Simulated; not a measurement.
# LiAg (Pm-3m): calculation of the elastic constants, by script

The task is a calculation of the elastic constants, for LiAg (Pm-3m).

Program: an electronic-structure code through its Python package. Level of theory: DFT PBEsol, plane waves, PAW. These are calculated values, not measurements.

**Experimental background.**

From a printed reference work (data compilation), for a bulk crystal of LiAg: lattice constant a 3.168 Å.

The session ends by setting its results against them.

## Step 1: Starting point

The structure is cubic, space group Pm-3m (No. 221). Conventional cell: a = 3.168 Å, b = 3.168 Å, c = 3.168 Å, α = 90.00°, β = 90.00°, γ = 90.00°. Li (site symmetry m-3m) has 8 Ag at 2.74 Å as nearest neighbours. Around Ag (site symmetry m-3m) lie 8 Li at 2.74 Å.

The script holds or builds the structure itself.

## Step 2: The script

liag_elastic.py reads:

```python
# -*- coding: utf-8 -*-
"""Elastic constants of LiAg."""

from dataclasses import replace
import warnings

import dft as az
import numpy as np

ECUT = 510
FUNCTIONAL = "pbesol"
OCCUPATIONS = "fermi_dirac"
WIDTH_EV = 0.1
MESH = (14, 14, 14)

warnings.simplefilter("ignore", az.DeckWarning)

cell = (
    az.Lattice.of([3.168, 0.0, 0.0], [0.0, 3.168, 0.0], [0.0, 0.0, 3.168])
    .atom("Li", [0.0, 0.0, 0.0])
    .atom("Ag", [0.5, 0.5, 0.5])
)

job = (
    cell.calculation()
    .basis(ECUT)
    .functional(FUNCTIONAL)
    .occupations(OCCUPATIONS, width=WIDTH_EV)
    .kpoints(*MESH)
)
# relax, then strain
rest = job.relax(cell=True).run(threads=1).lattice
relaxed = az.Crystal(lattice=az.Lattice.of(rest.cell_ang))
for site in rest.sites:
    relaxed = relaxed.atom(site.symbol, site.position_frac)
job = replace(job, crystal=relaxed)
print("relaxed volume {:.3f} A^3".format(abs(np.linalg.det(rest.cell_ang))))
result = job.elastic(az.ElasticMode.CLAMPED_ION).run(threads=1)
elastic = result.elastic

print(np.array2string(np.round(elastic.c_gpa, 1) + 0.0, suppress_small=True))
print("Voigt stress of the unstrained cell (GPa, tension positive):", np.round(elastic.sigma0_gpa, 3) + 0.0)
print("smallest eigenvalue of C:", round(elastic.stability.min_eigenvalue_gpa, 1), "GPa; stable:", elastic.stability.stable)
# averaged moduli need a positive definite tensor
if elastic.stability.min_eigenvalue_gpa > 0:
    m = elastic.moduli
    anisotropy = 5 * m.g_voigt_gpa / m.g_reuss_gpa + m.k_voigt_gpa / m.k_reuss_gpa - 6
    print(f"Voigt K {m.k_voigt_gpa:.1f} G {m.g_voigt_gpa:.1f}; Reuss K {m.k_reuss_gpa:.1f} G {m.g_reuss_gpa:.1f}; universal anisotropy index {anisotropy:.3f}")
    S = np.linalg.inv(elastic.c_gpa)
    print("Young modulus along x, y, z (GPa):", np.round(1 / np.diag(S)[:3], 1))
    print("linear compressibility along x, y, z (1/TPa):", np.round(1000 * S[:3, :3].sum(axis=1), 2))
```

## Step 3: The input behind the calls

The package turns the script's settings into the engine's input (first run):

```yaml
crystal:
  lattice:
    - [3.168, 0.0, 0.0]
    - [0.0, 3.168, 0.0]
    - [0.0, 0.0, 3.168]
  atoms:
    - { symbol: Li, position: [0.0, 0.0, 0.0] }
    - { symbol: Ag, position: [0.5, 0.5, 0.5] }
basis:
  ecutwfc: 510.0
kpoints:
  mp_grid:
    grid: [14, 14, 14]
hamiltonian:
  xc: pbesol
scf:
  occupations:
    method: fermi_dirac
    width: 0.1
relax:
  cell: {}
```

## Step 4: The run

The run is started by

```sh
$ python liag_elastic.py
```

What it wrote:

```text
relaxed volume 30.080 A^3
[[42.6 52.1 52.1  0.   0.   0. ]
 [52.1 42.6 52.1  0.   0.   0. ]
 [52.1 52.1 42.6  0.   0.   0. ]
 [ 0.   0.   0.  33.4  0.   0. ]
 [ 0.   0.   0.   0.  33.4  0. ]
 [ 0.   0.   0.   0.   0.  33.4]]
Voigt stress of the unstrained cell (GPa, tension positive): [0.039 0.039 0.039 0.    0.    0.   ]
smallest eigenvalue of C: -9.5 GPa; stable: False
```

Wall time 78 s (1 thread of Arm Neoverse V2, shared host); peak memory 0.61 GiB.

## Step 5: What changed from run to run

The engine's inputs for the other runs:

Run 2, against run 1:

```diff
@@ -3,3 +3,3 @@
-    - [3.168, 0.0, 0.0]
-    - [0.0, 3.168, 0.0]
-    - [0.0, 0.0, 3.168]
+    - [3.11000337607732, -4.49383653690355e-34, 7.703719777548943e-34]
+    - [-4.49383653690355e-34, 3.11000337607732, 0.0]
+    - [7.703719777548943e-34, 0.0, 3.11000337607732]
@@ -7 +7 @@
-    - { symbol: Li, position: [0.0, 0.0, 0.0] }
+    - { symbol: Li, position: [6.434446986835036e-86, -1.3822783147143476e-47, 1.8997888498184057e-36] }
@@ -20,2 +20,2 @@
-relax:
-  cell: {}
+elastic:
+  mode: clamped_ion
```

## Step 6: The engine's runs

From the records of these 2 runs:

| run | kind of run | energy from run 1 (meV/atom) | final volume (Å³/atom) | pressure (GPa) | SCF cycles in all | CPU time (s) |
| --- | --- | --- | --- | --- | --- | --- |
| 1 | relaxation | 0.00 | 15.04 | -0.04 | 22 | 11 |
| 2 | elastic constants | 0.00 | 15.04 | -0.04 | 48 | 65 |

Energies are free energies F = E - TS of the smeared occupations. 

## Step 7: Path of the relaxation of run 1

Step by step:

```csv
step,E - E(step 1) (eV/cell),largest force component (eV/Å),pressure (GPa),volume (Å³)
1,0.0000,0.0000,-2.42,31.79
2,-0.0137,0.0000,0.33,29.86
3,-0.0139,0.0000,-0.04,30.08
4,-0.0138,0.0000,-0.04,30.08
```

Step 1 is the start.

|  | before | after | change |
| --- | --- | --- | --- |
| a (Å) | 3.168 | 3.110 | -1.8 % |
| b (Å) | 3.168 | 3.110 | -1.8 % |
| c (Å) | 3.168 | 3.110 | -1.8 % |
| volume (Å³/atom) | 15.90 | 15.04 | -5.4 % |
| shortest distance (Å) | 2.744 | 2.693 | -1.8 % |
| space group (0.01 Å) | Pm-3m | Pm-3m | same |

The run keeps the 48 symmetry operations of the start, so it could not have lowered the symmetry.

## Step 8: Elastic constants

C in GPa, Voigt order xx yy zz yz xz xy:

```
42.6 52.1 52.1  0.0  0.0  0.0
52.1 42.6 52.1  0.0  0.0  0.0
52.1 52.1 42.6  0.0  0.0  0.0
 0.0  0.0  0.0 33.4  0.0  0.0
 0.0  0.0  0.0  0.0 33.4  0.0
 0.0  0.0  0.0  0.0  0.0 33.4
```

Its eigenvalues (GPa): -9.5, -9.5, 33.4, 33.4, 33.4, 146.9.

## Step 9: What came out

```
                             quantity                                                                      value
                        runs compared                                                                          2
     moves of the relaxation of run 1                                                                          2
               energy gained in run 1                                                               7.0 meV/atom
last largest force component of run 1                                                                0.0000 eV/Å
   relaxed conventional cell of run 1  a = 3.110 Å, b = 3.110 Å, c = 3.110 Å, α = 90.00°, β = 90.00°, γ = 90.00°
      space group at the end of run 1                                                                      Pm-3m
                  bulk modulus (Hill)                                                                   49.0 GPa
                least eigenvalue of C                                                                   -9.5 GPa
```

**Reading.** The dearest, run 2 (elastic constants), took some 6 times as long as run 1 (relaxation). Against the measured lattice constant a of LiAg, 3.168 Å (a printed reference work (data compilation)), the calculated 3.110 Å is off by -1.8 %. That is the cell relaxed with PBEsol, without thermal expansion or zero-point motion. In run 1, over 2 moves the cell shrank by 5.4 % in volume, and the space group stayed Pm-3m. Caveats:
- A Fermi-Dirac width this large means warm electrons, whose thermal share enters the free energy.
- The structure is a deposited one; the phase is the one named, whichever is stable at ambient conditions.
- Shear constants of a metal converge slowly with the k-point mesh and can be wrong in sign on a coarse one; the constants belong to the cell that was strained.
